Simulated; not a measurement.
## H$_{6}$PbCNCl$_{3}$: excitons and shallow donors from band masses and screening

Theory: DFT PBE+D3(BJ), scalar-relativistic, plane waves, PAW.

Plane waves to 420 eV, a k mesh through Γ of 4×4×4 on the computed 12-atom cell and Gaussian smearing (0.02 eV); no spin polarisation.

Relaxed cell: Pm, a = 5.683 Å, b = 5.632 Å, c = 5.808 Å, α = 90.00°, β = 91.28°, γ = 90.00°, 12 atoms in the primitive cell. Whether it is the stable form of this composition wasn't checked.

The calculation gives a Kohn–Sham gap of 2.48 eV, an electron mass of 0.385 mₑ and a hole mass of 0.347 mₑ (harmonic means over x, y, z and over the bands degenerate at each edge), and ε∞ = 4.01 (independent particles, mean of the diagonal). Masses and screening differ among the axes, which the isotropic model averages.

Task: Estimate the binding energy and radius of a Wannier–Mott exciton and of a shallow donor, and say whether the hydrogenic model can hold.

Result: The reduced mass is μ = mₙmₕ/(mₙ + mₕ) = 0.183 mₑ, with mₙ and mₕ the band masses. With E_b = 13.606 eV × μ/ε² and a = 0.529 Å × ε/μ (μ in mₑ) the exciton has E_b = 154 meV and a = 11.6 Å. For a donor μ is the electron mass: 326 meV and 5.5 Å. The radius isn't large against the shortest lattice vector (5.63 Å), so the continuum picture is doubtful and the numbers are only a scale. In a polar crystal the ions screen too, so a state bound more weakly than an optical phonon feels the larger static constant, which lowers the energy and widens the orbit. The other way, the small Kohn–Sham gap and the missing local fields make ε∞ too large and the masses tend to be too light, which underbinds. The edges lie at different points of the zone, so the exciton is indirect.

Spin-orbit coupling is left out, which matters for the bands of heavy elements.

Cost: 4 runs of about 15 core-minutes in all, on Arm Neoverse V2 (shared hosts).